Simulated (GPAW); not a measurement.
# BAs (F-43m) in GPAW: further runs

Aim: see how the results for BAs move with the level of theory and the settings. Levels: M06-L+D4, TASK, M06-L. Tasks: equation of state, band structure.

Program: GPAW 26.7.0. These are calculated values, not measurements. Logs are shortened: lines on timing, memory, paths and dates and some standing lists are left out, and cuts for length are marked. The log counts tension as positive stress, the text compression.

**1. The structure**

Symmetry: F-43m, No. 216, cubic system. Conventional cell: a = 4.777 Å, b = 4.777 Å, c = 4.777 Å, α = 90.00°, β = 90.00°, γ = 90.00°. As (site symmetry -43m) has 4 B at 2.07 Å as nearest neighbours. B (site symmetry -43m) has 4 As at 2.07 Å as nearest neighbours.

**2. Equation of state, M06-L+D4**

Input file run.py:

```python
from ase.calculators.mixing import SumCalculator
from ase.eos import EquationOfState
from ase.io import Trajectory
from ase.spacegroup import crystal
from ase.units import GPa
from dftd4.ase import DFTD4
from gpaw import GPAW, PW

# As 4c
# B 4a
atoms = crystal(['As', 'B'],
                basis=[[0.25, 0.25, 0.25],
                       [0.0, 0.0, 0.0]],
                spacegroup=216, setting=1,  # F-43m
                cellpar=[4.777, 4.777, 4.777, 90.0, 90.0, 90.0],
                primitive_cell=True)

traj = Trajectory('eos.traj', 'w')
volumes, energies = [], []
for x in [0.94, 0.96, 0.98, 1.0, 1.02, 1.04, 1.06]:
    a = atoms.copy()
    a.set_cell(atoms.cell * x**(1 / 3), scale_atoms=True)
    calc = GPAW(mode=PW(800),
                xc='M06-L',
                kpts={'size': (8, 8, 8), 'gamma': True},
                occupations={'name': 'fermi-dirac', 'width': 0.05},
                nbands=11,
                convergence={'density': 1e-05, 'energy': 1e-05},
                maxiter=150,
                txt=f'eos-{x:.2f}.txt')
    a.calc = SumCalculator([calc, DFTD4(method='m06l')])
    energies.append(a.get_potential_energy())
    volumes.append(a.get_volume())
    p = -a.get_stress()[:3].mean() / GPa
    calc.write(f'eos-{x:.2f}.gpw')
    traj.write(a)
    print(f'{x:.2f} {volumes[-1]:10.4f} A^3 {energies[-1]:14.6f} eV {p:9.3f} GPa', flush=True)

v0, e0, B = EquationOfState(volumes, energies, eos='birchmurnaghan').fit()
print(f'V0 = {v0:.4f} A^3, E0 = {e0:.6f} eV, B0 = {B / GPa:.2f} GPa')
```

Potentials or basis: GPAW PAW data sets (gpaw-data 1.2.1), pw.

Run with:

```bash
$ OMP_NUM_THREADS=1 python run.py
```

Output:

```text
__  _  _
 | _ |_)|_||  |
 |__||  | ||/\| - 26.7.0

Input parameters:
  mode=PW(ecut=800.0),
  convergence={'density': 1e-05, 'energy': 1e-05},
  kpts=MonkhorstPack(size=(8, 8, 8), gamma=True),
  maxiter=150,
  nbands=11,
  occupations=Occupations(name='fermi-dirac', width=0.05),
  xc=XC(name='M06-L')

Diagonalizing LCAO Hamiltonian
Converting LCAO to pw mode

           As

       B

Atoms  # Å, Bohr magnetons
|   | symbol |        x |        y |        z |    initial magnetic moments |
|---|--------|----------|----------|----------|-----------------------------|
| 0 |     As | 1.169871 | 1.169871 | 1.169871 | ( 0.0000,  0.0000,  0.0000) |
| 1 |      B | 0.000000 | 0.000000 | 0.000000 | ( 0.0000,  0.0000,  0.0000) |

Unit cell  # Å
| periodic |        x |        y |        z |  lengths |    angles |
|----------|----------|----------|----------|----------|-----------|
|      yes | 0.000000 | 2.339741 | 2.339741 | 3.308894 | 60.000000 |
|      yes | 2.339741 | 0.000000 | 2.339741 | 3.308894 | 60.000000 |
|      yes | 2.339741 | 2.339741 | 0.000000 | 3.308894 | 60.000000 |

Number of symmetries: 24
Symmetry operations  # r_c * U_cc + t_c -> r_c
|    | kind |            matrix            |
|----|------|------------------------------|
|  0 |  E   |  1, 0, 0,  0, 1, 0,  0, 0, 1 |
|  1 |  σ   |  1, 0, 0,  0, 0, 1,  0, 1, 0 |
|  2 |  σ   |  1, 0,-1,  0, 1,-1,  0, 0,-1 |
|  3 |  C3  |  1, 0,-1,  0, 0,-1,  0, 1,-1 |
|  4 |  C3  |  1,-1, 0,  0,-1, 1,  0,-1, 0 |
|  5 |  σ   |  1,-1, 0,  0,-1, 0,  0,-1, 1 |
|  6 |  σ   |  0, 1, 0,  1, 0, 0,  0, 0, 1 |
|  7 |  C3  |  0, 1, 0,  0, 0, 1,  1, 0, 0 |
|  8 |  C2  |  0, 1,-1,  1, 0,-1,  0, 0,-1 |
|  9 |  S4  |  0, 1,-1,  0, 0,-1,  1, 0,-1 |
| 10 |  C3  |  0, 0, 1,  1, 0, 0,  0, 1, 0 |
| 11 |  σ   |  0, 0, 1,  0, 1, 0,  1, 0, 0 |
| 12 |  S4  |  0, 0,-1,  1, 0,-1,  0, 1,-1 |
| 13 |  C3  |  0, 0,-1,  0, 1,-1,  1, 0,-1 |
| 14 |  S4  |  0,-1, 1,  1,-1, 0,  0,-1, 0 |
| 15 |  C2  |  0,-1, 1,  0,-1, 0,  1,-1, 0 |
| 16 |  C3  |  0,-1, 0,  1,-1, 0,  0,-1, 1 |
| 17 |  S4  |  0,-1, 0,  0,-1, 1,  1,-1, 0 |
| 18 |  S4  | -1, 1, 0, -1, 0, 1, -1, 0, 0 |
| 19 |  C3  | -1, 1, 0, -1, 0, 0, -1, 0, 1 |
| 20 |  C3  | -1, 0, 1, -1, 1, 0, -1, 0, 0 |
| 21 |  S4  | -1, 0, 1, -1, 0, 0, -1, 1, 0 |
| 22 |  σ   | -1, 0, 0, -1, 1, 0, -1, 0, 1 |
| 23 |  C2  | -1, 0, 0, -1, 0, 1, -1, 1, 0 |

BZ-sampling:
  Number of BZ points: 512
  Number of IBZ points: 29

  Monkhorst-Pack size: [8, 8, 8]
  Monkhorst-Pack shift: [0.0625, 0.0625, 0.0625]

K-points  # in reciprocal-cell coordinates
|     |                                coordinates |     weight |
|-----|--------------------------------------------|------------|
|   0 | (  0.00000000,   0.00000000,   0.00000000) | 0.00195312 |
|   1 | (  0.12500000,   0.12500000,   0.00000000) | 0.01171875 |
|   2 | (  0.12500000,   0.12500000,   0.12500000) | 0.01562500 |
|   3 | (  0.25000000,   0.12500000,   0.12500000) | 0.02343750 |
|   4 | (  0.25000000,   0.25000000,   0.00000000) | 0.01171875 |
|   5 | (  0.25000000,   0.25000000,   0.12500000) | 0.04687500 |
|   6 | (  0.25000000,   0.25000000,   0.25000000) | 0.01562500 |
|   7 | (  0.37500000,   0.25000000,  -0.37500000) | 0.04687500 |
|   8 | (  0.37500000,   0.25000000,   0.12500000) | 0.04687500 |
|   9 | (  0.37500000,   0.25000000,   0.25000000) | 0.04687500 |
| ... |                                            |            |
|  28 | (  0.50000000,   0.50000000,   0.50000000) | 0.00781250 |

Plane wave coefficients: 1363
Cutoff: 800.0 eV

Spin-components: 1 (collinear spins)
Bands:           11
Projectors:      10
Spin-degeneracy: 2
Datatype:        complex128

Parallelization:
  kpt:    1
  domain: 1
  band:   1

Density:
  Valence electrons: 8.0
  Components: 1
  Grid points: [24 24 24]
  Charge: 0.0  # |e|

Potential:
  Grid points: [24 24 24]

species:
  As:
    name:    Arsenic
    Z:       33.0
    valence: 5
    core:    28
    charge:  0.0  # [|e|]
    compensation charges:
      type: gauss
      rc: 0.33  # [Å]
      lmax: 2
    cutoffs:
      filter: 1.87  # [Å]
      core: 2.96  # [Å]
    projectors
    | kind |    occ | energy [eV] | rcut [Å] |
    |------|--------|-------------|----------|
    |   4s |  2.000 |     -14.487 |    1.058 |
    |   4p |  3.000 |      -5.196 |    1.058 |
    |    s |        |      12.725 |    1.058 |
    |    p |        |      22.016 |    1.058 |
    |    d |        |       0.000 |    1.058 |

    Using partial waves for As as LCAO basis

  B:
    name:    Boron
    Z:       5.0
    valence: 3
    core:    2
    charge:  0.0  # [|e|]
    compensation charges:
      type: gauss
      rc: 0.20  # [Å]
      lmax: 2
    cutoffs:
      filter: 1.14  # [Å]
      core: 1.38  # [Å]
    projectors
    | kind |    occ | energy [eV] | rcut [Å] |
    |------|--------|-------------|----------|
    |   2s |  2.000 |      -9.443 |    0.635 |
    |   2p |  1.000 |      -3.606 |    0.635 |
    |    s |        |      17.768 |    0.635 |
    |    p |        |      23.605 |    0.635 |
    |    d |        |       0.000 |    0.635 |

    Using partial waves for B as LCAO basis

Reference energy: -62172.463167  # eV

eigensolver:
  PPCG
  Converge bands: occupied
  niter=2

density mixing:
  MSR1-Mixer
  Pratt-step length: 0.05
  Maximum mixing coefficient: 0.75
  Old densities: 10
  SVD Regularization: 0.005
  Good broyden scale: 1.0
  Trust region scale: 1.0
  Backstep threshold: 4.0
  History deletion threshold: 6.0
  Fourier metric: weight=20.0, sigma=0.015

occupation numbers:
  Fermi-Dirac:
    width: 0.0500  # eV

poisson solver:
  ecut: 6400.0  # eV

xc functional:
  name: M06-L with 2 nearest neighbor stencil

convergence criteria:
- Maximum integral of absolute [dens]ity change: 1e-05 electrons / valence electron
- Maximum [total energy] change in last 3 cyles: 1e-05 eV / valence electron
- Maximum integral of absolute [eigenst]ate change: 4e-08 eV^2 / valence electron
maximum number of iterations: 150

SCF iterations
|iter     | |      energy | eigst |  dens |
|---------|-|-------------|-------|-------|
|iter:   1| | -206.020896 | +3.66 |       |
|iter:   2| |  -13.964230 | +1.01 | +0.11 |
|iter:   3| |  -17.791176 | -0.45 | -0.81 |
|iter:   4| |  -17.882169 | -2.29 | -0.89 |
|iter:   5| |  -17.922794 | -2.81 | -0.93 |
|iter:   6| |  -18.262250 | -1.75 | -1.01 |
|iter:   7| |  -18.414470 | -1.98 | -1.34 |
|iter:   8| |  -18.400110 | -3.52 | -1.50 |
|iter:   9| |  -18.402345 | -2.85 | -1.60 |
|iter:  10| |  -18.402826 | -4.11 | -1.90 |
|iter:  11| |  -18.403996 | -3.82 | -1.95 |
|iter:  12| |  -18.406175 | -3.38 | -2.11 |
|iter:  13| |  -18.406554 | -4.10 | -2.33 |
|iter:  14| |  -18.406803 | -4.52 | -2.65 |
|iter:  15| |  -18.406810 | -5.00 | -3.32 |
|iter:  16| |  -18.406778c| -5.58 | -3.80 |
|iter:  17| |  -18.406777c| -6.67 | -4.13 |
|iter:  18| |  -18.406777c| -7.03 | -4.48 |
|iter:  19| |  -18.406777c| -8.26c| -4.98 |
|iter:  20| |  -18.406777c| -9.09c| -5.60c|

Converged in 20 steps
Energy contributions relative to reference atoms: (reference = -62172.463167)

Energy contributions:
  Kinetic:          25.525891
  Coulomb:         -21.903686
  Zero:              0.275794
  External:          0.000000
  Xc:              -22.304777
  Entropy:          -0.000000
  Spinorbit:         0.000000
  ----------------------------
  Free energy:     -18.406777
  Extrapolated:    -18.406777

dipole moment: (-11.379927, -11.379927, -11.379927)  # |e|*Ang

Fermi level: 9.543
Eigenvalues  # (at kpt = [0.000, 0.000, 0.000])
| band index |      eig [eV] | occ [0-2] |
|------------|---------------|-----------|
|          0 |        -7.605 |     2.000 |
|          1 |         8.977 |     2.000 |
|          2 |         8.977 |     2.000 |
|          3 |         8.977 |     2.000 |
|          4 |        12.418 |     0.000 |
|          5 |        12.418 |     0.000 |
|          6 |        12.418 |     0.000 |
|          7 |        14.648 |     0.000 |
|          8 |        19.172 |     0.000 |
|          9 |        22.645 |     0.000 |
|         10 |        22.645 |     0.000 |

Gap: 1.168 eV
Transition (v -> c):
  (s=0, k=0, n=3, [0.00, 0.00, 0.00]) -> (s=0, k=12, n=4, [0.38, 0.38, 0.00])
Direct/indirect transitions are different
Direct gap: 3.441 eV
Transition at: (s=0, k=0, n=3, [0.00, 0.00, 0.00])

Stress tensor  # eV/Ang^3
|         x |         y |         z |
|-----------|-----------|-----------|
| -0.074787 | -0.000000 |  0.000000 |
| -0.000000 | -0.074787 |  0.000000 |
|  0.000000 |  0.000000 | -0.074787 |

# Writing to eos-0.94.gpw (mode='')
```

stdout:

```text
0.94    25.6173 A^3     -18.554674 eV    11.089 GPa
0.96    26.1624 A^3     -18.586533 eV     7.407 GPa
0.98    26.7074 A^3     -18.606495 eV     4.076 GPa
1.00    27.2525 A^3     -18.615647 eV     1.062 GPa
1.02    27.7975 A^3     -18.614925 eV    -1.663 GPa
1.04    28.3426 A^3     -18.605506 eV    -4.128 GPa
1.06    28.8876 A^3     -18.587923 eV    -6.359 GPa
V0 = 27.4851 A^3, E0 = -18.616487 eV, B0 = 138.88 GPa
```

eos-0.98.txt:

```text
SCF iterations
|iter     | |      energy | eigst |  dens |
|---------|-|-------------|-------|-------|
|iter:   1| | -134.116462 | +3.53 |       |
|iter:   2| |  -13.207120 | +1.08 | +0.04 |
|iter:   3| |  -18.041023 | -0.59 | -0.96 |
|iter:   4| |  -18.030866 | -2.43 | -0.90 |
|iter:   5| |  -18.103772 | -2.78 | -0.94 |
[... 50 lines left out ...]
  (s=0, k=0, n=3, [0.00, 0.00, 0.00]) -> (s=0, k=12, n=4, [0.38, 0.38, 0.00])
Direct/indirect transitions are different
Direct gap: 3.408 eV
Transition at: (s=0, k=0, n=3, [0.00, 0.00, 0.00])

Stress tensor  # eV/Ang^3
|         x |         y |         z |
|-----------|-----------|-----------|
| -0.030570 |  0.000000 |  0.000000 |
|  0.000000 | -0.030570 |  0.000000 |
|  0.000000 |  0.000000 | -0.030570 |

# Writing to eos-0.98.gpw (mode='')
```

Run time: 9.3 min. Hardware: 1 thread of Arm Neoverse V1, shared host; peak memory 0.5 GiB.

Results:

```yaml
Equilibrium_volume: "13.74 Å³/atom (rough: see the caveat)"
Bulk_modulus: 139 GPa (rough)
```

Energy against volume, from the lowest point:
```tsv
volume (Å³/atom)	energy (meV/atom)
12.809	30.49
13.081	14.56
13.354	4.58
13.626	0.00
13.899	0.36
14.171	5.07
14.444	13.86
```

Caveat: the PAW data sets were made with another functional, which shifts forces and pressure a little.

**3. Band structure, TASK, spin-orbit coupling, no magnetisation**

Input file run.py:

```python
import numpy as np
from ase.dft.bandgap import bandgap
from ase.io import read, write
from ase.units import GPa
from gpaw import GPAW, PW
from gpaw.spinorbit import soc_eigenstates

atoms = read('BAs.xyz')

calc = GPAW(mode=PW(800),
            xc='MGGA_X_TASK+LDA_C_PW',
            kpts={'size': (8, 8, 8), 'gamma': True},
            occupations={'name': 'fermi-dirac', 'width': 0.05},
            nbands=11,
            convergence={'density': 1e-05, 'energy': 1e-05},
            maxiter=150,
            txt='gpaw.txt')
atoms.calc = calc
energy = atoms.get_potential_energy()
forces = atoms.get_forces()
stress = atoms.get_stress()
calc.write('gs.gpw')
write('result.traj', atoms)
print(f'Energy: {energy:.6f} eV')
print('Forces (eV/A):')
print(forces.round(4))
print('Stress (GPa):', (stress / GPa).round(3))
print('Fermi level:', round(calc.get_fermi_level(), 4), 'eV')
print(f'Gap: {bandgap(calc)[0]:.4f} eV, direct: {bandgap(calc, direct=True)[0]:.4f} eV')

path = atoms.cell.bandpath('GXWKGLUWLK,UX', npoints=100, eps=1e-4)
bs_calc = calc.fixed_density(kpts=path, symmetry='off', nbands=19,
                             convergence={'bands': 'CBM+6.0', 'eigenstates': 1e-6}, txt='bands.txt')
bs = bs_calc.band_structure()
bs.write('bs.json')
print(f'Gap on the path: {bandgap(bs_calc)[0]:.4f} eV')

soc = soc_eigenstates(bs_calc, theta=90, phi=45, ignore_xc_potential=True)
np.savetxt('soc_bands.dat', soc.eigenvalues(), fmt='%.4f')
mesh = soc_eigenstates('gs.gpw', theta=90, phi=45, ignore_xc_potential=True)
np.savetxt('soc_mesh.dat', mesh.eigenvalues(), fmt='%.4f')
print('Fermi level with spin-orbit coupling:', round(mesh.fermi_level, 4), 'eV')
```

Input file BAs.xyz:

```xyz
2
Lattice="0.0000000000 2.3885000000 2.3885000000 2.3885000000 0.0000000000 2.3885000000 2.3885000000 2.3885000000 0.0000000000" Properties=species:S:1:pos:R:3 pbc="T T T"
As     3.5827500000      3.5827500000      3.5827500000
B      0.0000000000      0.0000000000      0.0000000000
```

Potentials or basis: GPAW PAW data sets (gpaw-data 1.2.1), pw.

Run with:

```bash
$ OMP_NUM_THREADS=1 python run.py
```

It took 2 min on 1 thread of Arm Neoverse V1, shared host; peak memory 0.32 GiB.

The run converged. Its results:

```
Free energy             : -0.6196 eV
Pressure                : 8.4 GPa
Band gap on the k mesh  : 1.52 eV, indirect (least direct gap 3.29 eV)
Band gap along the path : 1.51 eV, indirect (least direct gap 3.29 eV)
```

Levels at the corners of the path, in eV from the valence-band top:
```tsv
point	band 5	band 6	band 7	band 8	band 9	band 10	band 11	band 12
Γ	0.00	0.00	0.00	0.00	3.29	3.29	3.48	3.48
X	-4.85	-4.85	-4.71	-4.71	1.76	1.76	1.93	1.93
W	-6.33	-6.18	-5.94	-5.92	6.32	6.32	6.96	6.96
K	-6.81	-6.71	-4.11	-4.11	2.49	2.50	6.46	6.50
Γ	0.00	0.00	0.00	0.00	3.29	3.29	3.48	3.48
L	-2.29	-2.29	-2.14	-2.14	3.17	3.17	5.18	5.18
U	-6.81	-6.71	-4.11	-4.11	2.49	2.50	6.46	6.50
W	-6.33	-6.18	-5.94	-5.92	6.32	6.32	6.96	6.96
L	-2.29	-2.29	-2.14	-2.14	3.17	3.17	5.18	5.18
K	-6.81	-6.71	-4.11	-4.11	2.49	2.50	6.46	6.50
U	-6.81	-6.71	-4.11	-4.11	2.49	2.50	6.46	6.50
X	-4.85	-4.85	-4.71	-4.71	1.76	1.76	1.93	1.93
```

Caveat: spin-orbit coupling was added after a scalar SCF, so levels and gaps hold it while energy, forces, pressure and moments don't; this program's spin-orbit splittings come out too wide for heavy elements; the PAW data sets were made with another functional, which shifts forces and pressure a little.

**4. Equation of state, M06-L**

Input file run.py:

```python
from ase.eos import EquationOfState
from ase.io import Trajectory, read
from ase.units import GPa
from gpaw import GPAW, PW

atoms = read('POSCAR')

traj = Trajectory('eos.traj', 'w')
volumes, energies = [], []
for x in [0.94, 0.96, 0.98, 1.0, 1.02, 1.04, 1.06]:
    a = atoms.copy()
    a.set_cell(atoms.cell * x**(1 / 3), scale_atoms=True)
    calc = GPAW(mode=PW(800),
                xc='M06-L',
                kpts={'size': (8, 8, 8), 'gamma': True},
                occupations={'name': 'fermi-dirac', 'width': 0.05},
                nbands=11,
                convergence={'density': 1e-05, 'energy': 1e-05},
                maxiter=150,
                txt=f'eos-{x:.2f}.txt')
    a.calc = calc
    energies.append(a.get_potential_energy(force_consistent=True))
    volumes.append(a.get_volume())
    p = -a.get_stress()[:3].mean() / GPa
    calc.write(f'eos-{x:.2f}.gpw')
    traj.write(a)
    print(f'{x:.2f} {volumes[-1]:10.4f} A^3 {energies[-1]:14.6f} eV {p:9.3f} GPa', flush=True)

v0, e0, B = EquationOfState(volumes, energies, eos='birchmurnaghan').fit()
print(f'V0 = {v0:.4f} A^3, E0 = {e0:.6f} eV, B0 = {B / GPa:.2f} GPa')
```

Input file POSCAR:

```
BAs
1.0
    0.0000000000      2.3885000000      2.3885000000
    2.3885000000      0.0000000000      2.3885000000
    2.3885000000      2.3885000000      0.0000000000
As B
1 1
Direct
    0.7500000000      0.7500000000      0.7500000000
    0.0000000000      0.0000000000      0.0000000000
```

Run with:

```bash
$ OMP_NUM_THREADS=1 python run.py
```

Run time: 9 min. Hardware: 1 thread of Arm Neoverse V1, shared host; peak memory 0.56 GiB.

Results (log left out):

- Equilibrium volume: 13.82 Å³/atom (rough: see the caveat)
- Bulk modulus: 138 GPa (rough)

Energy against volume, from the lowest point:
| volume (Å³/atom) | energy (meV/atom) |
| --- | --- |
| 12.809 | 35.73 |
| 13.081 | 18.30 |
| 13.354 | 6.89 |
| 13.626 | 0.95 |
| 13.899 | 0.00 |
| 14.171 | 3.45 |
| 14.444 | 11.05 |

Caveat: the PAW data sets were made with another functional, which shifts forces and pressure a little.
